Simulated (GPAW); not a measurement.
Write an ASE script for GPAW 26.7.0 that does the following.

| Property | Result |
| --- | --- |
| Task | relaxation of cell and atoms |
| Functional | revPBE |
| Dispersion | D4 |
| Potentials or basis | the program's PAW data sets (release 1.2.1) made for this functional |
| Cutoff | 600 eV |
| Basis | pw |
| k mesh | 7 × 7 × 7 |
| Occupations | fermi-dirac, width 0.05 eV |
| Spin | no spin polarisation |
| Maxiter | 150 |
| Optimizer | LBFGS |
| Fmax | 0.01 eV/Å |
| Max steps | 100 |
| Convergence | density=1e-05 forces=0.0001 |

The structure of SnTe lies in POSCAR:

```
SnTe
1.0
    0.0000000000      3.1508500000      3.1508500000
    3.1508500000      0.0000000000      3.1508500000
    3.1508500000      3.1508500000      0.0000000000
Te Sn
1 1
Direct
    0.5000000000      0.5000000000      0.5000000000
    0.0000000000      0.0000000000      0.0000000000
```

The input as run:

run.py

```python
from ase.calculators.mixing import SumCalculator
from ase.filters import FrechetCellFilter
from ase.io import read, write
from ase.optimize import LBFGS
from dftd4.ase import DFTD4
from gpaw import GPAW, PW

atoms = read('POSCAR')

calc = GPAW(mode=PW(600),
            xc='revPBE',
            kpts={'size': (7, 7, 7), 'gamma': True},
            occupations={'name': 'fermi-dirac', 'width': 0.05},
            nbands=19,
            convergence={'density': 1e-05, 'forces': 0.0001},
            maxiter=150,
            txt='gpaw.txt')
atoms.calc = SumCalculator([calc, DFTD4(method='revpbe')])
opt = LBFGS(FrechetCellFilter(atoms), trajectory='relax.traj', logfile='-')
done = opt.run(fmax=0.01, steps=100)
calc.write('gs.gpw')
write('result.traj', atoms)
print('Converged:', done)
print('Cell:', atoms.cell.cellpar().round(4))
print('Volume:', round(atoms.get_volume(), 4))
print(atoms.get_scaled_positions().round(5))
```

Potentials or basis: the program's PAW data sets (release 1.2.1) made for this functional, pw.

The run is started by

```bash
$ OMP_NUM_THREADS=1 python run.py
```

Results of the run:

```
Relaxed volume                         : 30.90 Å³/atom
Relaxed cell                           : a = 4.438 Å, b = 4.438 Å, c = 4.438 Å, α = 60.00°, β = 60.00°, γ = 60.00°
Space group after relaxing (to 0.05 Å) : Fm-3m (No. 225)
Energy gained by relaxing              : 0.6 meV/atom
Ionic steps                            : 3
Pressure after relaxing                : 0.0 GPa
Dispersion energy per atom             : -0.694 eV
```

Caveat: the real-space grid changes only in steps as the cell moves.

Wall time 89 s on 1 thread of Arm Neoverse V1, with other jobs on the host, peak memory 0.25 GiB.
